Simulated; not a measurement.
# Work and stress of cleavage in Si

Level of theory: DFT LDA, scalar-relativistic, plane waves, PAW. Cutoff 420 eV, Γ-centred 7×8×4 k-points, Gaussian smearing of 0.15 eV. No spin polarisation. Energies are free energies at this smearing, counted from the undisturbed cell; pressure is positive in compression.

Reference structure (relaxed at this level; this form isn't the usual structure):

```xyz
16
Lattice="4.6594 -2.6901 -1.8590 0.0000 0.0000 -5.5769 4.6594 8.0704 0.0000" Properties=species:S:1:pos:R:3 pbc="T T T"
Si    0.8258    0.8619   -1.3572
Si    5.4852    3.5520   -5.0751
Si    7.3338    2.5105   -6.0786
Si    2.6744   -0.1796   -2.3607
Si    4.0798    1.6862   -5.3042
Si    4.0798    7.0664   -1.5863
Si    3.1667   -1.5440   -6.0786
Si    3.1667    3.8362   -2.3607
Si    6.3983    1.4019   -2.3607
Si    6.3983    6.7822   -4.2196
Si    4.9929    4.9164   -1.3572
Si    4.9929   -0.4639   -5.0751
Si    4.0798    1.6862   -2.1316
Si    4.0798    7.0664   -3.9906
Si    1.7612    1.9704   -5.0751
Si    6.4207    4.6605   -3.2162
```

The cut lies on the cell's a–b face, a (1 1 0) plane (indices in the standard cell, whose axes needn't be the Cartesian ones shown) of area 30.00 Å², between layers 0.49 Å apart. Vector c is lengthened by d along the normal with the atoms' Cartesian places fixed: one unrelaxed cut a cell. The traction is positive where the two halves pull on each other.

| d (Å) | energy (J/m²) | traction (GPa) |
| --- | --- | --- |
| -0.30 | 0.52 | -39.2 |
| -0.15 | 0.11 | -16.0 |
| 0.00 | 0.00 | 0.0 |
| 0.25 | 0.23 | 16.4 |
| 0.50 | 0.75 | 24.3 |
| 0.75 | 1.40 | 26.5 |
| 1.00 | 2.04 | 24.3 |
| 1.50 | 3.04 | 15.2 |
| 2.00 | 3.60 | 7.9 |
| 3.00 | 4.02 | 1.8 |
| 4.50 | 4.13 | 0.2 |
| 6.00 | 4.14 | 0.0 |

What are the work of separation and the cleavage stress, and do they fit the universal binding curve?

The energy levels off near W ≈ 4.14 J/m² (the traction is down to 0.0 GPa), the energy of the two unrelaxed faces, 2.07 J/m² each on average. The largest sampled traction is 26.5 GPa at d = 0.75 Å, and a parabola through it and its two neighbours peaks at σ_max ≈ 26.5 GPa, d ≈ 0.75 Å. The curve E = W[1 − (1 + d/ℓ)exp(−d/ℓ)] peaks in traction at d = ℓ with σ_max = W/(eℓ); with 1 J/m² per Å = 10 GPa this W and σ_max give ℓ = 0.57 Å. A parabola through that curve at the same three d peaks at 0.55 Å, against 0.75 Å here, so the traction peaks further out than on that curve. Real crystals break at far lower stress, because cracks concentrate it, and on the plane of lowest W, which needn't be this one.

The cut is rigid; relaxing the faces lowers these energies and usually the stresses.

In a metal these slopes depend on the k mesh and the smearing.

Cost: 12 runs of about 9.7 core-minutes in all, on AMD EPYC 9R45 (Zen 5) (shared hosts).